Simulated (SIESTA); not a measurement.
Mo2N:

```
Mo N
1.0
    -2.10000    2.10000    4.00000
     2.10000   -2.10000    4.00000
     2.10000    2.10000   -4.00000
Mo N
4 2
Direct
  0.74200 0.74200 0.00000
  0.49200 0.99200 0.50000
  0.00800 0.50800 0.50000
  0.25800 0.25800 0.00000
  0.75000 0.25000 0.50000
  0.00000 0.00000 0.00000
```

| Quantity | Value |
| --- | --- |
| Program | SIESTA 5.4.2 |
| Task | single point |
| Functional | PBE |
| Potentials or basis | PseudoDojo 0.4 standard (PBE files) |
| Basis | DZP (energy shift 0.003 Ry; two zetas on semicore shells) |
| Grid cutoff | 800 Ry |
| Energy shift | 0.003 Ry |
| k mesh | 9 × 9 × 9 |
| Occupations | fermi-dirac, width 0.05 eV |
| Spin | no spin polarisation |

On this cell: pressure 16.8 GPa; largest force 0.737 eV/Å; band gap on the k mesh none (metal or under the smearing width).

The same run follows on a disturbed copy (atoms moved at random, drawn with an rms of 0.05 Å):

```
Mo N
1.0
    -2.10000    2.10000    4.00000
     2.10000   -2.10000    4.00000
     2.10000    2.10000   -4.00000
Mo N
4 2
Direct
  0.74375 0.75614 0.01330
  0.49020 0.98658 0.49796
  0.02428 0.51316 0.51150
  0.26517 0.25246 0.00806
  0.73745 0.23827 0.47693
  0.00589 0.98825 0.99566
```

Task: What does the disturbed cell give?

Result: The energy (extrapolated to zero smearing) moves by +23.4 meV/atom; pressure 18.2 GPa; largest force 1.945 eV/Å; band gap on the k mesh none (metal or under the smearing width).

Forces in eV/Å, atoms in the order of the input:
```
Mo  -1.635  0.149 -1.042
Mo   0.336  0.463 -0.329
Mo  -0.341 -0.110 -0.034
Mo   0.236 -1.215  1.180
N    1.040  1.021  0.287
N    0.364 -0.313 -0.061
```

Stress tensor (GPa, compression positive):
```
19.19 -0.37 -1.02
-0.37 18.67  1.15
-1.02  1.15 16.79
```

Caveats: the basis of atomic orbitals isn't converged, which shifts pressures, moduli and gaps; so large a pressure means that the cell lies far from this level's equilibrium, or that cutoff or potentials fall short (some runs).

Of two timed runs behind this (PBE single point; inputs of 6 atoms), the shorter needed 5 min of wall time and the longer 5.9 min, on one thread of Arm Neoverse V1. Launch command: `siesta Mo2N.fdf > Mo2N.out 2>&1`. The hosts were shared with other jobs.
